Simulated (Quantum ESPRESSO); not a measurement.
Crystal: Li4HN.

```
N Li H
1.0
    -2.43825    2.43825    4.93845
     2.43825   -2.43825    4.93845
     2.43825    2.43825   -4.93845
N Li H
2 8 2
Direct
  0.00000 0.00000 0.00000
  0.75000 0.25000 0.50000
  0.78710 0.29870 0.89960
  0.63750 0.03710 0.98840
  0.39910 0.88750 0.10040
  0.04870 0.64910 0.01160
  0.96290 0.95130 0.60040
  0.11250 0.21290 0.51160
  0.35090 0.36250 0.39960
  0.70130 0.60090 0.48840
  0.50000 0.50000 0.00000
  0.25000 0.75000 0.50000
```

* Program: Quantum ESPRESSO 7.5
* Task: single point
* Functional: PBE
* Potentials or basis: SSSP 1.3 efficiency PBE
* Cutoff: 816 eV
* Density cutoff: 6531 eV
* k mesh: 8 × 8 × 8
* Occupations: fermi-dirac, width 0.05 eV
* Spin: no spin polarisation

On this cell: pressure -0.4 GPa; largest force 0.059 eV/Å; band gap on the k mesh 2.07 eV, indirect (least direct gap 2.44 eV).

The same run follows on a disturbed copy (atoms moved at random, drawn with an rms of 0.05 Å):

```
N Li H
1.0
    -2.43825    2.43825    4.93845
     2.43825   -2.43825    4.93845
     2.43825    2.43825   -4.93845
N Li H
2 8 2
Direct
  0.99901 0.99345 0.00182
  0.75466 0.24508 0.50321
  0.79972 0.30445 0.91927
  0.63560 0.03498 0.97920
  0.39614 0.88126 0.10009
  0.04228 0.64944 0.00429
  0.95836 0.94645 0.60346
  0.11493 0.20449 0.51049
  0.34057 0.35288 0.38706
  0.69979 0.59466 0.49062
  0.50162 0.50358 0.00141
  0.25354 0.74713 0.49416
```

Task: What does the disturbed cell give?

Result: The energy moves by +4.5 meV/atom; pressure -0.3 GPa; largest force 0.341 eV/Å; band gap on the k mesh 2.09 eV, indirect (least direct gap 2.45 eV).

Forces in eV/Å, atoms in the order of the input:
```
N    0.001 -0.131  0.264
N    0.033 -0.205 -0.080
Li   0.015 -0.297  0.076
Li   0.104  0.092 -0.244
Li  -0.033  0.149  0.128
Li  -0.016  0.267 -0.211
Li  -0.149 -0.056  0.151
Li   0.101  0.045 -0.101
Li   0.081  0.292  0.149
Li  -0.084 -0.216  0.056
H   -0.055  0.095 -0.085
H    0.003 -0.035 -0.104
```

Stress tensor (GPa, compression positive):
```
-0.18  0.01  0.04
 0.01 -0.33 -0.15
 0.04 -0.15 -0.36
```

A k mesh can miss the band edges.

Time and hardware: of two timed runs behind this (PBE single point; inputs of 12 atoms), the shorter took 3.4 min of wall time and the longer 9.3 min, on 2 MPI ranks of Arm Neoverse V2. Launch command of the longer: `OMP_NUM_THREADS=1 mpirun -n 2 pw.x -nk 2 -in pw.in > pw.out`. The hosts were shared with other jobs.
